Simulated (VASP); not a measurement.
Write the native input for VASP 6.6.1 that does the following.

| Quantity | Value |
| --- | --- |
| Task | single point |
| Functional | revPBE |
| Potentials or basis | VASP PAW PBE potentials, release 64 (Tl_d, Br) |
| Cutoff | 520 eV |
| k mesh | 4 × 4 × 4 |
| Occupations | gaussian, width 0.1 eV |
| Spin | no spin polarisation |
| Dipole correction | no |
| Further INCAR settings | ALGO = Normal; EDIFF = 1e-06; NBANDS = 17 |

The structure of TlBr lies in POSCAR:

```
TlBr
1.0
    0.0000000000      3.5316084056      3.5316084056
    3.5316084056      0.0000000000      3.5316084056
    3.5316084056      3.5316084056      0.0000000000
Tl Br
1 1
Direct
    0.0000000000      0.0000000000      0.0000000000
    0.5000000000      0.5000000000      0.5000000000
```

The cell comes from a database or a generator and needn't be the stable form of this composition.

One way to write it, as run:

INCAR

```
  ALGO = Normal
  EDIFF = 1E-6
  ENCUT = 520
  GGA = RE
  ISIF = 2
  ISMEAR = 0
  LASPH = T
  LCHARG = F
  LREAL = F
  LWAVE = F
  NBANDS = 17
  NELM = 100
  PREC = Accurate
  SIGMA = 0.1
```

KPOINTS

```
k-points
0
Gamma
  4 4 4
```

Potentials or basis: VASP PAW PBE potentials, release 64 (Tl_d, Br).

Command:

```bash
$ cat potpaw_PBE.64/Tl_d/POTCAR potpaw_PBE.64/Br/POTCAR > POTCAR
$ mpirun -np 1 vasp_std > vasp.out
```

It gave:

```json
{
 "Pressure": "-0.5 GPa",
 "Band gap on the k mesh": "2.79 eV, direct"
}
```

Caveat: the PAW data sets were made with another functional, which shifts forces and pressure a little; spin-orbit coupling is left out, which as a rule narrows the gap of such compounds by several tenths of an eV.

Run time: 15 s on 1 thread of Intel(R) Xeon(R) 6975P-C (Granite Rapids), with other jobs on the host, peak memory 0.24 GiB.
